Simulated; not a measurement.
# CaPb3, space group Pm-3m: an SCF with error handling

Computed with an electronic-structure code through its Python package.

The script reads `capb3.vasp`:
```text
CaPb3
1.0
   4.89100000    0.00000000    0.00000000
   0.00000000    4.89100000    0.00000000
   0.00000000    0.00000000    4.89100000
Ca Pb
1 3
Direct
   0.00000000    0.00000000    0.00000000
   0.00000000    0.50000000    0.50000000
   0.50000000    0.00000000    0.50000000
   0.50000000    0.50000000    0.00000000
```

Run as a notebook:

In [1]:
```python
import dft as az
from ase.io import read

XC = "r2scan"
SMEARING_WIDTH = 0.1
K_DENSITY = 3.1
```

In [2]:
```python
atoms = read("capb3.vasp", format="vasp")
system = az.Crystal.from_ase(atoms)

calc = system.calculation()
calc = calc.functional(XC)
calc = calc.occupations(az.OccupationsMethod.FERMI_DIRAC, width=SMEARING_WIDTH)
calc = calc.kpoints(density=K_DENSITY)
```

In [3]:
```python
token = az.CancelToken()
```

In [4]:
```python
def watch(event):
    if event["event"] == "scf_iter":
        row = event["data"]
        print(f"iteration {row['iter']:2d}  Harris-Foulkes {row['harris_foulkes_ev']:.5f} eV  residual {row['dr2_ev']:.2e} eV")
        if row["dr2_ev"] < 1e-3:
            token.cancel()


try:
    calc.session().plan().execute(on_event=watch, cancel=token)
    print("finished before the stop was seen")
except az.CancelledError:
    print("stopped by the token")
```
```text
DeckWarning: basis.ecutwfc = 500 eV, auto-derived from the records' recommended cutoffs: set by Ca (their level for a meta-GGA)
iteration  1  Harris-Foulkes -37585.69845 eV  residual 1.09e-01 eV
iteration  2  Harris-Foulkes -37585.73046 eV  residual 1.98e-02 eV
iteration  3  Harris-Foulkes -37585.72705 eV  residual 7.53e-04 eV
stopped by the token
```

Notes:
- Total energies depend on the potentials; only differences at equal settings carry meaning. A total without «per atom» is that of the cell as typed.
- Spin-orbit coupling, which matters for elements this heavy, is left out.
- The structure is a deposited one; some such entries were measured under pressure or heat, so a shift against it needn't be the functional's error alone.
- Warnings are shown shortened and without file and line.
- Hardware and time: 2.8 s on 1 thread of Arm Neoverse V2, on a shared host, peak memory 0.6 GiB.

(Lines on the test bed's own set-up are left out of the output.)
